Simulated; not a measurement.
## Defects on O sites of SnO2

Host: SnO2 (rutile type, P4_2/mnm), a cell from the COD. Each run holds one defect in a supercell and relaxes the ions at the host's lattice; DFT with the program (plane waves and PAW, scalar-relativistic, PBE). Charged cells have a uniform background.

Question: How do the neighbours respond to each defect?

Answer: 

```
  defect  cell charge  atoms in the cell  neighbours in the host (Å)  after relaxing (Å)  change (%)  gap on the mesh (eV)
 vacancy           +2                 35                3 Sn at 2.05           2.21–2.30        +9.2                   0.6
 H for O           +1                 36                3 Sn at 2.05           2.09–2.13        +2.4                   1.8
 N for O           -1                 36                3 Sn at 2.05           1.99–2.01        -2.5                   0.2
 F for O            0                 36                3 Sn at 2.05           2.14–2.20        +6.0                  none
 S for O            0                 36                3 Sn at 2.05           2.22–2.31       +11.0                   0.9
Br for O           +1                 36                3 Sn at 2.05           2.31–2.47       +17.8                   1.2
```

The neighbours move outwards for vacancy (+2), H for O (+1), F for O, S for O and Br for O (+1). They move inwards for N for O (-1). The widest shell is that of Br for O (+1) (+17.8 %), the tightest that of N for O (-1) (-2.5 %). Over the substituted atoms the rank correlation of the mean distance with the covalent radius of the new atom is 0.70; the charge of the cells differs too.

The perfect cells hold 36 atoms, so the defects feel their images. No gap above 0.1 eV remains in the cell of F for O, so the state there may be spread over the cell or only partly filled; the count of electrons, a small gap of the host in PBE or the small cell can cause that. The calculated pressure of the neutral cells reaches 17 GPa. The atoms started on their sites, so minima off the site may be missed. Runs in which the defect rebuilt its surroundings (a neighbour moved by more than 0.75 Å, or the shell split) are left out, so the table shows the tamer cases.

Timing: 6 timed runs behind this (inputs of 35 to 36 atoms) took 60 s to 10 min of wall time each (median 4.4 min), on 1 to 4 threads of various AMD EPYC, Arm Neoverse and Intel Xeon processors. Launch command of the longest: `dft run input.yaml --threads 1 --pin off --max-ram 3072MiB --backend cpu --events-out ev --progress --plain --runs-dir out`. The machines were shared with other jobs. The program was a development build.
